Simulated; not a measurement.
Wanted: an ASE script for a run.

```
Task                : electron localisation function
Functional          : r2SCAN
Dispersion          : D3(BJ)
Potentials or basis : built-in PAW
Cutoff              : 500 eV
Density cutoff      : 2000 eV
k mesh              : 9 × 9 × 8
Occupations         : cold, width 0.1 eV
Spin                : spin-orbit coupling, no magnetisation
Driver              : chain
```

The structure of NbRu lies in NbRu.cif:

```cif
data_NbRu
_cell_length_a 3.00000000
_cell_length_b 3.00000000
_cell_length_c 3.38000000
_cell_angle_alpha 90.00000000
_cell_angle_beta 90.00000000
_cell_angle_gamma 90.00000000
_space_group_name_H-M_alt 'P1'
_space_group_name_Hall 'P 1'
_space_group_IT_number 1
loop_
_space_group_symop_operation_xyz
'x,y,z'
loop_
_atom_site_label
_atom_site_type_symbol
_atom_site_symmetry_multiplicity
_atom_site_Wyckoff_symbol
_atom_site_fract_x
_atom_site_fract_y
_atom_site_fract_z
_atom_site_occupancy
Ru1 Ru 1 a 0.5000000000 0.5000000000 0.5000000000 1
Nb1 Nb 1 a 0.0000000000 0.0000000000 0.0000000000 1
```

One way to write it, as run:

run.py

```python
import json

import ase.io
import numpy as np

import dft as az

atoms = ase.io.read("NbRu.cif")
atoms.info.pop("occupancy", None)

calculation = (
    az.Crystal.from_ase(atoms)
    .calculation()
    .kpoints(9, 9, 8)
    .functional("r2scan", dispersion="d3bj")
    .pseudopotentials(kind="paw_fr")
    .spin("noncollinear", soc=True)
    .scf(algorithm="direct_min")
    .mixing(preconditioner="kerker")
    .occupations(method="cold", width=0.1)
    .density()
    .potential()
    .output_files(volumetric_format="npy")
    .electron_localization_function()
    .forces()
    .stress()
    .band_table(publish=True)
)
outcome = calculation.run(threads=2, events_out="events.jsonl")

report = outcome.report
for line in open("events.jsonl"):
    event = json.loads(line)
    if event["event"] == "scf_iter":
        d = event["data"]
        print(f"SCF {d['iter']:3d}  HF = {d['harris_foulkes_ev']:.6f} eV  dr2 = {d['dr2_ev']:.2e} eV")
    elif event["event"] in ("relax_step", "md_step"):
        d = event["data"]
        print(f"{event['event']} {d['step']:3d}  E = {d['lagrangian_ev']:.6f} eV")
np.set_printoptions(precision=5, suppress=True, linewidth=110)
print("converged:", report["converged"], "after", report["n_iterations"], "iterations")
print(f"free energy {report['free_energy_ev']:.6f} eV, Fermi level {report['fermi_energy_ev']:.4f} eV")
for key in ("band_edges_ev", "magnetization_mub", "site_moments_mub", "site_moments_nc_mub", "forces_ev_ang",
                "stress_gpa"):
    if report.get(key) is not None:
        print(key, np.array(report[key]), sep="\n")
```

Potentials or basis: built-in PAW.

The run is started by

```bash
$ python run.py
```

It gave:

| Quantity | Value |
| --- | --- |
| Pressure | 6.4 GPa |
| Band gap on the k mesh | none (metal or under the smearing width) |

Caveat: the PAW data sets were made with another functional, which shifts forces and pressure a little; pairwise dispersion overbinds metals, which lowers pressure and volume; the dispersion damping was fitted for another functional or another form of the correction.

It took 2 min on 2 threads of Arm Neoverse V1 (shared host), peak memory 0.99 GiB.
